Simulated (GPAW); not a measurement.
Set up this calculation in GPAW 26.7.0, as an ASE script.

| Item | Value |
| --- | --- |
| Task | band structure |
| Functional | PBEsol |
| Potentials or basis | PAW data sets generated in the run's folder for this functional |
| Cutoff | 600 eV |
| Basis | pw |
| k mesh | 7 × 7 × 7 |
| Occupations | fermi-dirac, width 0.05 eV |
| Spin | collinear spin, ferromagnetic start |
| Starting moments | [0.0, 2.0, 2.0, 2.0] μB |
| Hubbard terms | Co d U = 2 eV |
| Maxiter | 150 |
| Band path | GXMGRX,MR |
| Band points | 100 |

NbCo3:

```
Nb Co
1.0
     3.61448    0.00000    0.00000
     0.00000    3.61448    0.00000
     0.00000    0.00000    3.61448
Nb Co
1 3
Direct
  0.00000 0.00000 0.00000
  0.00000 0.50000 0.50000
  0.50000 0.00000 0.50000
  0.50000 0.50000 0.00000
```

The cell comes from a database or a generator and needn't be the stable form of this composition.

The input as run:

run.py

```python
from ase import Atoms
from ase.dft.bandgap import bandgap
from ase.io import write
from ase.units import GPa
from gpaw import GPAW, PW, setup_paths

setup_paths.insert(0, '.')

atoms = Atoms(['Nb', 'Co', 'Co', 'Co'],
              cell=[[3.6144778767, 0.0, 0.0],
                    [0.0, 3.6144778767, 0.0],
                    [0.0, 0.0, 3.6144778767]],
              scaled_positions=[[0.0, 0.0, 0.0],
                                [0.0, 0.5, 0.5],
                                [0.5, 0.0, 0.5],
                                [0.5, 0.5, 0.0]],
              pbc=True)
atoms.set_initial_magnetic_moments([0.0, 2.0, 2.0, 2.0])

calc = GPAW(mode=PW(600),
            xc='PBEsol',
            kpts={'size': (7, 7, 7), 'gamma': True},
            occupations={'name': 'fermi-dirac', 'width': 0.05},
            setups={'Co': ':d,2.0'},
            nbands=39,
            convergence={'density': 1e-05, 'energy': 1e-05},
            maxiter=150,
            txt='gpaw.txt')
atoms.calc = calc
energy = atoms.get_potential_energy()
forces = atoms.get_forces()
stress = atoms.get_stress()
calc.write('gs.gpw')
write('result.traj', atoms)
print(f'Energy: {energy:.6f} eV')
print('Forces (eV/A):')
print(forces.round(4))
print('Stress (GPa):', (stress / GPa).round(3))
print('Moments:', calc.get_magnetic_moments().round(3))
print('Fermi level:', round(calc.get_fermi_level(), 4), 'eV')
print(f'Gap: {bandgap(calc)[0]:.4f} eV, direct: {bandgap(calc, direct=True)[0]:.4f} eV')

path = atoms.cell.bandpath('GXMGRX,MR', npoints=100, eps=1e-4)
bs_calc = calc.fixed_density(kpts=path, symmetry='off', nbands=54,
                             convergence={'bands': 'CBM+6.0', 'eigenstates': 1e-6}, txt='bands.txt')
bs = bs_calc.band_structure()
bs.write('bs.json')
print(f'Gap on the path: {bandgap(bs_calc)[0]:.4f} eV')
```

Potentials or basis: PAW data sets generated in the run's folder for this functional, pw.

Command:

```console
$ gpaw-setup -f PBEsol Co Nb
$ OMP_NUM_THREADS=1 python run.py
```

Results of the run:

* Pressure: -3.2 GPa
* Band gap along the path: none (metal or under the smearing width)
* Net moment: 1.80 μB per cell
* Site moments: Nb -0.39; Co +0.84 μB

Caveat: the U is typed as a test and isn't derived for this compound.

It took 4.9 min on 1 thread of Arm Neoverse V1, on a shared host, peak memory 0.55 GiB.
